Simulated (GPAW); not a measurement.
# SrFeO3 (Pm-3m) in GPAW: a series of runs

Runs on SrFeO3. Level: PBEsol. Tasks: band structure.

All numbers are computed with GPAW 26.7.0; they aren't measurements. Logs are shortened: lines on timing, memory, paths and dates and some standing lists are left out, and cuts for length are marked. The log counts tension as positive stress, the text compression.

**1. The structure**

It takes space group Pm-3m (No. 221, cubic). Conventional cell: a = 3.829 Å, b = 3.829 Å, c = 3.829 Å, α = 90.00°, β = 90.00°, γ = 90.00°. Around Sr (site symmetry m-3m) lie 12 O at 2.71 Å. Around Fe (site symmetry m-3m) lie 6 O at 1.91 Å. O (site symmetry 4/mmm) is surrounded by 2 Fe at 1.91 Å.

The cell is a database's computed one.

**2. Band structure, PBEsol, collinear spin, ferromagnetic start**

run.py

```python
from ase import Atoms
from ase.dft.bandgap import bandgap
from ase.io import write
from ase.units import GPa
from gpaw import GPAW, PW, setup_paths

setup_paths.insert(0, '.')

atoms = Atoms(['Sr', 'Fe', 'O', 'O', 'O'],
              cell=[[3.8288137933, 0.0, 0.0],
                    [0.0, 3.8288137933, 0.0],
                    [0.0, 0.0, 3.8288137933]],
              scaled_positions=[[0.0, 0.0, 0.0],
                                [0.5, 0.5, 0.5],
                                [0.5, 0.5, 0.0],
                                [0.5, 0.0, 0.5],
                                [0.0, 0.5, 0.5]],
              pbc=True)
atoms.set_initial_magnetic_moments([0.0, 3.0, 0.0, 0.0, 0.0])

calc = GPAW(mode=PW(800),
            xc='PBEsol',
            kpts={'size': (7, 7, 7), 'gamma': True},
            occupations={'name': 'fermi-dirac', 'width': 0.05},
            nbands=33,
            convergence={'density': 1e-05, 'energy': 1e-05},
            maxiter=150,
            txt='gpaw.txt')
atoms.calc = calc
energy = atoms.get_potential_energy()
forces = atoms.get_forces()
stress = atoms.get_stress()
calc.write('gs.gpw')
write('result.traj', atoms)
print(f'Energy: {energy:.6f} eV')
print('Forces (eV/A):')
print(forces.round(4))
print('Stress (GPa):', (stress / GPa).round(3))
print('Moments:', calc.get_magnetic_moments().round(3))
print('Fermi level:', round(calc.get_fermi_level(), 4), 'eV')
print(f'Gap: {bandgap(calc)[0]:.4f} eV, direct: {bandgap(calc, direct=True)[0]:.4f} eV')

path = atoms.cell.bandpath('GXMGRX,MR', npoints=80, eps=1e-4)
bs_calc = calc.fixed_density(kpts=path, symmetry='off', nbands=48,
                             convergence={'bands': 'CBM+6.0', 'eigenstates': 1e-6}, txt='bands.txt')
bs = bs_calc.band_structure()
bs.write('bs.json')
print(f'Gap on the path: {bandgap(bs_calc)[0]:.4f} eV')
```

Potentials or basis: PAW data sets generated in the run's folder for this functional, pw.

The run is started by

```
$ gpaw-setup -f PBEsol Fe O Sr
$ OMP_NUM_THREADS=1 python run.py
```

gpaw.txt:

```text
__  _  _
 | _ |_)|_||  |
 |__||  | ||/\| - 26.7.0

Input parameters:
  mode=PW(ecut=800.0),
  convergence={'density': 1e-05, 'energy': 1e-05},
  kpts=MonkhorstPack(size=(7, 7, 7), gamma=True),
  maxiter=150,
  nbands=33,
  occupations=Occupations(name='fermi-dirac', width=0.05),
  xc=XC(name='PBEsol')

Diagonalizing LCAO Hamiltonian
Converting LCAO to pw mode
   .--------.
  /|        |
 * |        |
 | |        |
 |O|   Fe   |
 | .-O------.
 |/    O   /
 Sr-------*

Atoms  # Å, Bohr magnetons
|   | symbol |        x |        y |        z |    initial magnetic moments |
|---|--------|----------|----------|----------|-----------------------------|
| 0 |     Sr | 0.000000 | 0.000000 | 0.000000 | ( 0.0000,  0.0000,  0.0000) |
| 1 |     Fe | 1.914407 | 1.914407 | 1.914407 | ( 0.0000,  0.0000,  3.0000) |
| 2 |      O | 1.914407 | 1.914407 | 0.000000 | ( 0.0000,  0.0000,  0.0000) |
| 3 |      O | 1.914407 | 0.000000 | 1.914407 | ( 0.0000,  0.0000,  0.0000) |
| 4 |      O | 0.000000 | 1.914407 | 1.914407 | ( 0.0000,  0.0000,  0.0000) |

Unit cell  # Å
| periodic |        x |        y |        z |  lengths |    angles |
|----------|----------|----------|----------|----------|-----------|
|      yes | 3.828814 | 0.000000 | 0.000000 | 3.828814 | 90.000000 |
|      yes | 0.000000 | 3.828814 | 0.000000 | 3.828814 | 90.000000 |
|      yes | 0.000000 | 0.000000 | 3.828814 | 3.828814 | 90.000000 |

Number of symmetries: 48
Symmetry operations  # r_c * U_cc + t_c -> r_c
|    | kind |            matrix            |
|----|------|------------------------------|
|  0 |  E   |  1, 0, 0,  0, 1, 0,  0, 0, 1 |
|  1 |  σ   |  1, 0, 0,  0, 1, 0,  0, 0,-1 |
|  2 |  σ   |  1, 0, 0,  0, 0, 1,  0, 1, 0 |
|  3 |  C4  |  1, 0, 0,  0, 0, 1,  0,-1, 0 |
|  4 |  C4  |  1, 0, 0,  0, 0,-1,  0, 1, 0 |
|  5 |  σ   |  1, 0, 0,  0, 0,-1,  0,-1, 0 |
|  6 |  σ   |  1, 0, 0,  0,-1, 0,  0, 0, 1 |
|  7 |  C2  |  1, 0, 0,  0,-1, 0,  0, 0,-1 |
|  8 |  σ   |  0, 1, 0,  1, 0, 0,  0, 0, 1 |
|  9 |  C2  |  0, 1, 0,  1, 0, 0,  0, 0,-1 |
| 10 |  C3  |  0, 1, 0,  0, 0, 1,  1, 0, 0 |
| 11 |  S6  |  0, 1, 0,  0, 0, 1, -1, 0, 0 |
| 12 |  S6  |  0, 1, 0,  0, 0,-1,  1, 0, 0 |
| 13 |  C3  |  0, 1, 0,  0, 0,-1, -1, 0, 0 |
| 14 |  C4  |  0, 1, 0, -1, 0, 0,  0, 0, 1 |
| 15 |  S4  |  0, 1, 0, -1, 0, 0,  0, 0,-1 |
| 16 |  C3  |  0, 0, 1,  1, 0, 0,  0, 1, 0 |
| 17 |  S6  |  0, 0, 1,  1, 0, 0,  0,-1, 0 |
| 18 |  σ   |  0, 0, 1,  0, 1, 0,  1, 0, 0 |
| 19 |  C4  |  0, 0, 1,  0, 1, 0, -1, 0, 0 |
| 20 |  C2  |  0, 0, 1,  0,-1, 0,  1, 0, 0 |
| 21 |  S4  |  0, 0, 1,  0,-1, 0, -1, 0, 0 |
| 22 |  S6  |  0, 0, 1, -1, 0, 0,  0, 1, 0 |
| 23 |  C3  |  0, 0, 1, -1, 0, 0,  0,-1, 0 |
| 24 |  S6  |  0, 0,-1,  1, 0, 0,  0, 1, 0 |
| 25 |  C3  |  0, 0,-1,  1, 0, 0,  0,-1, 0 |
| 26 |  C4  |  0, 0,-1,  0, 1, 0,  1, 0, 0 |
| 27 |  σ   |  0, 0,-1,  0, 1, 0, -1, 0, 0 |
| 28 |  S4  |  0, 0,-1,  0,-1, 0,  1, 0, 0 |
| 29 |  C2  |  0, 0,-1,  0,-1, 0, -1, 0, 0 |
| 30 |  C3  |  0, 0,-1, -1, 0, 0,  0, 1, 0 |
| 31 |  S6  |  0, 0,-1, -1, 0, 0,  0,-1, 0 |
| 32 |  C4  |  0,-1, 0,  1, 0, 0,  0, 0, 1 |
| 33 |  S4  |  0,-1, 0,  1, 0, 0,  0, 0,-1 |
| 34 |  S6  |  0,-1, 0,  0, 0, 1,  1, 0, 0 |
| 35 |  C3  |  0,-1, 0,  0, 0, 1, -1, 0, 0 |
| 36 |  C3  |  0,-1, 0,  0, 0,-1,  1, 0, 0 |
| 37 |  S6  |  0,-1, 0,  0, 0,-1, -1, 0, 0 |
| 38 |  σ   |  0,-1, 0, -1, 0, 0,  0, 0, 1 |
| 39 |  C2  |  0,-1, 0, -1, 0, 0,  0, 0,-1 |
| 40 |  σ   | -1, 0, 0,  0, 1, 0,  0, 0, 1 |
| 41 |  C2  | -1, 0, 0,  0, 1, 0,  0, 0,-1 |
| 42 |  C2  | -1, 0, 0,  0, 0, 1,  0, 1, 0 |
| 43 |  S4  | -1, 0, 0,  0, 0, 1,  0,-1, 0 |
| 44 |  S4  | -1, 0, 0,  0, 0,-1,  0, 1, 0 |
| 45 |  C2  | -1, 0, 0,  0, 0,-1,  0,-1, 0 |
| 46 |  C2  | -1, 0, 0,  0,-1, 0,  0, 0, 1 |
| 47 |  i   | -1, 0, 0,  0,-1, 0,  0, 0,-1 |

BZ-sampling:
  Number of BZ points: 343
  Number of IBZ points: 20

  Monkhorst-Pack size: [7, 7, 7]
  Monkhorst-Pack shift: [0, 0, 0]

K-points  # in reciprocal-cell coordinates
|     |                                coordinates |     weight |
|-----|--------------------------------------------|------------|
|   0 | (  0.00000000,   0.00000000,   0.00000000) | 0.00291545 |
|   1 | (  0.14285714,   0.00000000,   0.00000000) | 0.01749271 |
|   2 | (  0.14285714,   0.14285714,   0.00000000) | 0.03498542 |
|   3 | (  0.14285714,   0.14285714,   0.14285714) | 0.02332362 |
|   4 | (  0.28571429,   0.00000000,   0.00000000) | 0.01749271 |
|   5 | (  0.28571429,   0.14285714,   0.00000000) | 0.06997085 |
|   6 | (  0.28571429,   0.14285714,   0.14285714) | 0.06997085 |
|   7 | (  0.28571429,   0.28571429,   0.00000000) | 0.03498542 |
|   8 | (  0.28571429,   0.28571429,   0.14285714) | 0.06997085 |
|   9 | (  0.28571429,   0.28571429,   0.28571429) | 0.02332362 |
| ... |                                            |            |
|  19 | (  0.42857143,   0.42857143,   0.42857143) | 0.02332362 |

Plane wave coefficients: 2902
Cutoff: 800.0 eV

Spin-components: 2 (collinear spins)
Bands:           33
Projectors:      26
Spin-degeneracy: 1
Datatype:        complex128

Parallelization:
  kpt:    1
  domain: 1
  band:   1

Density:
  Valence electrons: 36.0
  Components: 2
  Grid points: [25 25 25]
  Charge: 0.0  # |e|

Potential:
  Grid points: [25 25 25]

species:
  Sr:
    name:    Strontium
    Z:       38.0
    valence: 10
    core:    28
    charge:  0.0  # [|e|]
    compensation charges:
      type: gauss
      rc: 0.40  # [Å]
      lmax: 2
    cutoffs:
      filter: 2.39  # [Å]
      core: 1.85  # [Å]
    projectors
    | kind |    occ | energy [eV] | rcut [Å] |
    |------|--------|-------------|----------|
    |   4s |  2.000 |     -40.857 |    1.291 |
    |   5s |  2.000 |      -3.535 |    1.291 |
    |   4p |  6.000 |     -22.811 |    1.291 |
    |    p |        |       4.401 |    1.291 |
    |    d |        |       0.000 |    1.254 |

    Using partial waves for Sr as LCAO basis

  Fe:
    name:    Iron
    Z:       26.0
    valence: 8
    core:    18
    charge:  0.0  # [|e|]
    compensation charges:
      type: gauss
      rc: 0.33  # [Å]
      lmax: 2
    cutoffs:
      filter: 2.06  # [Å]
      core: 2.67  # [Å]
    projectors
    | kind |    occ | energy [eV] | rcut [Å] |
    |------|--------|-------------|----------|
    |   4s |  2.000 |      -5.310 |    1.164 |
    |   4p |  0.000 |      -1.300 |    1.058 |
    |   3d |  6.000 |      -7.529 |    1.058 |
    |    s |        |      21.902 |    1.164 |
    |    p |        |      25.911 |    1.058 |
    |    d |        |      19.682 |    1.058 |

    Using partial waves for Fe as LCAO basis

  O:
    name:    Oxygen
    Z:       8.0
    valence: 6
    core:    2
    charge:  0.0  # [|e|]
    compensation charges:
      type: gauss
      rc: 0.21  # [Å]
      lmax: 2
    cutoffs:
      filter: 1.17  # [Å]
      core: 0.83  # [Å]
    projectors
    | kind |    occ | energy [eV] | rcut [Å] |
    |------|--------|-------------|----------|
    |   2s |  2.000 |     -23.808 |    0.688 |
    |   2p |  4.000 |      -8.972 |    0.598 |
    |    s |        |       3.404 |    0.688 |
    |    p |        |      18.239 |    0.598 |
    |    d |        |       0.000 |    0.619 |

    Using partial waves for O as LCAO basis

Reference energy: -127133.636055  # eV

eigensolver:
  PPCG
  Converge bands: occupied
  niter=2

density mixing:
  MSR1-Mixer
  Pratt-step length: 0.05
  Maximum mixing coefficient: 0.75
  Old densities: 10
  SVD Regularization: 0.005
  Good broyden scale: 1.0
  Trust region scale: 1.0
  Backstep threshold: 4.0
  History deletion threshold: 6.0
  Fourier metric: weight=20.0, sigma=0.015

occupation numbers:
  Fermi-Dirac:
    width: 0.0500  # eV

poisson solver:
  ecut: 6400.0  # eV

xc functional:
  name: PBEsol with 2 nearest neighbor stencil

convergence criteria:
- Maximum integral of absolute [dens]ity change: 1e-05 electrons / valence electron
- Maximum [total energy] change in last 3 cyles: 1e-05 eV / valence electron
- Maximum integral of absolute [eigenst]ate change: 4e-08 eV^2 / valence electron
maximum number of iterations: 150

SCF iterations
|iter     | |      energy | eigst |  dens |  magmom |
|---------|-|-------------|-------|-------|---------|
|iter:   1| |  -42.068768 | +0.29 |       |  +3.0065|
|iter:   2| |  -40.255707 | -1.69 | -0.80 |  +3.0419|
|iter:   3| |  -38.545956 | -1.04 | -0.87 |  +3.2435|
|iter:   4| |  -38.167098 | -1.79 | -1.07 |  +3.2243|
|iter:   5| |  -38.087216 | -2.53 | -1.34 |  +3.2679|
|iter:   6| |  -38.117831 | -2.98 | -1.62 |  +3.2985|
|iter:   7| |  -38.115874 | -4.31 | -2.20 |  +3.3037|
|iter:   8| |  -38.116086 | -4.85 | -2.60 |  +3.3098|
|iter:   9| |  -38.116118c| -6.33 | -3.33 |  +3.3097|
|iter:  10| |  -38.116136c| -7.14 | -3.73 |  +3.3084|
|iter:  11| |  -38.116145c| -8.07c| -4.24 |  +3.3075|
|iter:  12| |  -38.116152c| -7.68c| -4.48 |  +3.3069|
|iter:  13| |  -38.116154c| -7.99c| -4.81 |  +3.3068|
|iter:  14| |  -38.116154c| -9.04c| -5.55c|  +3.3067|

Converged in 14 steps
Energy contributions relative to reference atoms: (reference = -127133.636055)

Energy contributions:
  Kinetic:          23.403429
  Coulomb:         -23.252450
  Zero:              0.526017
  External:          0.000000
  Xc:              -38.785004
  Entropy:          -0.016292
  Spinorbit:         0.000000
  ----------------------------
  Free energy:     -38.124300
  Extrapolated:    -38.116154

dipole moment: (-25.777862, -25.777862, -25.777862)  # |e|*Ang

Total magnetic moment: (0.000000, 0.000000, 3.306738)

Local magnetic moments
|        x |        y |        z |
|----------|----------|----------|
| 0.000000 | 0.000000 | 0.009422 |  # Sr   0
| 0.000000 | 0.000000 | 2.709106 |  # Fe   1
| 0.000000 | 0.000000 | 0.107839 |  # O    2
| 0.000000 | 0.000000 | 0.107839 |  # O    3
| 0.000000 | 0.000000 | 0.107839 |  # O    4

Fermi level: 7.021
Eigenvalues  # (at kpt = [0.000, 0.000, 0.000])
| band index |      eig [eV] | occ [0-1] |      eig [eV] | occ [0-1] |
|------------|---------------|-----------|---------------|-----------|
|          0 |       -25.776 |     1.000 |       -25.765 |     1.000 |
|        ... |               |           |               |           |
|         12 |         3.482 |     1.000 |         5.360 |     1.000 |
|         13 |         4.938 |     1.000 |         6.043 |     1.000 |
|         14 |         4.938 |     1.000 |         6.043 |     1.000 |
|         15 |         4.994 |     1.000 |         6.043 |     1.000 |
|         16 |         4.994 |     1.000 |         6.315 |     1.000 |
|         17 |         4.994 |     1.000 |         6.315 |     1.000 |
[... 8 lines left out ...]
|         26 |        14.760 |     0.000 |        14.911 |     0.000 |
|         27 |        17.720 |     0.000 |        18.592 |     0.000 |
|        ... |               |           |               |           |
|         32 |        26.295 |     0.000 |        26.816 |     0.000 |

No gap
No difference between direct/indirect transitions

Forces  # eV/Ang
|        x |        y |        z |
|----------|----------|----------|
| -0.00000 | -0.00000 | -0.00000 |  # Sr   0
|  0.00000 | -0.00000 |  0.00000 |  # Fe   1
| -0.00000 | -0.00000 |  0.00000 |  # O    2
|  0.00000 | -0.00000 | -0.00000 |  # O    3
| -0.00000 |  0.00000 |  0.00000 |  # O    4

Stress tensor  # eV/Ang^3
|        x |        y |        z |
|----------|----------|----------|
| 0.024988 | 0.000000 | 0.000000 |
| 0.000000 | 0.024988 | 0.000000 |
| 0.000000 | 0.000000 | 0.024988 |

# Writing to gs.gpw (mode='')
```

It took 3.6 min on 1 thread of Arm Neoverse V2, shared host; peak memory 0.71 GiB.

What came out:

```
Free energy             : -38.1243 eV
Pressure                : -4.0 GPa
Band gap along the path : none (metal or under the smearing width)
Net moment              : 3.31 μB per cell
Site moments            : Sr +0.01; Fe +2.71; O +0.11 μB
```

Levels at the corners of the path, in eV from the Fermi level:
Spin up:
```csv
point,band 16,band 17,band 18,band 19,band 20,band 21,band 22,band 23,band 24
Γ,-2.03,-2.03,-2.03,-1.24,-1.24,-1.24,4.98,4.98,5.98
X,-2.07,-1.76,-1.76,-0.88,-0.88,0.60,6.96,7.20,7.91
M,-1.44,-1.14,-1.14,-0.91,-0.90,2.81,7.76,7.96,9.39
Γ,-2.03,-2.03,-2.03,-1.24,-1.24,-1.24,4.98,4.98,5.98
R,-1.01,-0.82,-0.82,-0.82,2.82,2.82,6.65,6.65,6.65
X,-2.07,-1.76,-1.76,-0.88,-0.88,0.60,6.96,7.20,7.91
M,-1.44,-1.14,-1.14,-0.91,-0.90,2.81,7.76,7.96,9.39
R,-1.01,-0.82,-0.82,-0.82,2.82,2.82,6.65,6.65,6.65
```
Spin down:
```
point  band 12  band 13  band 14  band 15  band 16  band 17  band 18  band 19  band 20  band 21
    Γ    -1.66    -1.66    -0.98    -0.98    -0.98    -0.71    -0.71    -0.71     0.47     0.47
    X    -3.14    -3.08    -2.53    -1.50    -1.50    -0.65     0.48     1.06     1.06     2.51
    M    -3.63    -3.57    -2.07    -2.07    -0.51     0.97     0.97     1.09     1.33     4.43
    Γ    -1.66    -1.66    -0.98    -0.98    -0.98    -0.71    -0.71    -0.71     0.47     0.47
    R    -4.39    -4.39    -0.42    -0.42    -0.42     1.34     1.34     1.34     4.43     4.43
    X    -3.14    -3.08    -2.53    -1.50    -1.50    -0.65     0.48     1.06     1.06     2.51
    M    -3.63    -3.57    -2.07    -2.07    -0.51     0.97     0.97     1.09     1.33     4.43
    R    -4.39    -4.39    -0.42    -0.42    -0.42     1.34     1.34     1.34     4.43     4.43
```

Caveat: a cell with one magnetic atom can't hold antiferromagnetic order, which such compounds often take; semilocal functionals often make such compounds metallic where correlation or magnetic order opens a gap, which also shifts bond lengths.

**3. Band structure, PBEsol, collinear spin, ferromagnetic start, spin-orbit coupling**

Edit run.py of step 2 so:

```diff
@@ -1 +1,2 @@
+import numpy as np
 from ase import Atoms
@@ -5,2 +6,3 @@
 from gpaw import GPAW, PW, setup_paths
+from gpaw.spinorbit import soc_eigenstates
 
@@ -48 +50,7 @@
 print(f'Gap on the path: {bandgap(bs_calc)[0]:.4f} eV')
+
+soc = soc_eigenstates(bs_calc, theta=0, phi=0)
+np.savetxt('soc_bands.dat', soc.eigenvalues(), fmt='%.4f')
+mesh = soc_eigenstates('gs.gpw', theta=0, phi=0)
+np.savetxt('soc_mesh.dat', mesh.eigenvalues(), fmt='%.4f')
+print('Fermi level with spin-orbit coupling:', round(mesh.fermi_level, 4), 'eV')
```

Potentials or basis: PAW data sets generated in the run's folder for this functional, pw.

The run is started by

```
$ gpaw-setup -f PBEsol Fe O Sr
$ OMP_NUM_THREADS=1 python run.py
```

It took 3.7 min on 1 thread of Arm Neoverse V2, shared host; peak memory 0.82 GiB.

The run converged. Its results:

```
Free energy             : -38.1243 eV
Pressure                : -4.0 GPa
Band gap along the path : none (metal or under the smearing width)
Net moment              : 3.31 μB per cell
Site moments            : Sr +0.01; Fe +2.71; O +0.11 μB
```

Levels at the corners of the path, in eV from the Fermi level:
```tsv
point	band 32	band 33	band 34	band 35	band 36	band 37	band 38	band 39	band 40	band 41
Γ	-1.27	-1.24	-1.21	-1.00	-0.97	-0.95	-0.73	-0.71	-0.68	0.47
X	-1.76	-1.50	-1.50	-0.88	-0.88	-0.64	0.48	0.60	1.06	1.06
M	-1.16	-1.13	-0.91	-0.90	-0.51	0.94	0.99	1.09	1.33	2.81
Γ	-1.27	-1.24	-1.21	-1.00	-0.97	-0.95	-0.73	-0.71	-0.68	0.47
R	-0.82	-0.43	-0.42	-0.42	1.31	1.34	1.36	2.82	2.82	4.43
X	-1.76	-1.50	-1.50	-0.88	-0.88	-0.64	0.48	0.60	1.06	1.06
M	-1.16	-1.13	-0.91	-0.90	-0.51	0.94	0.99	1.09	1.33	2.81
R	-0.82	-0.43	-0.42	-0.42	1.31	1.34	1.36	2.82	2.82	4.43
```

Caveat: spin-orbit coupling was added after a scalar SCF, so levels and gaps hold it while energy, forces, pressure and moments don't; this program's spin-orbit splittings come out too wide for heavy elements; a cell with one magnetic atom can't hold antiferromagnetic order, which such compounds often take; semilocal functionals often make such compounds metallic where correlation or magnetic order opens a gap, which also shifts bond lengths.
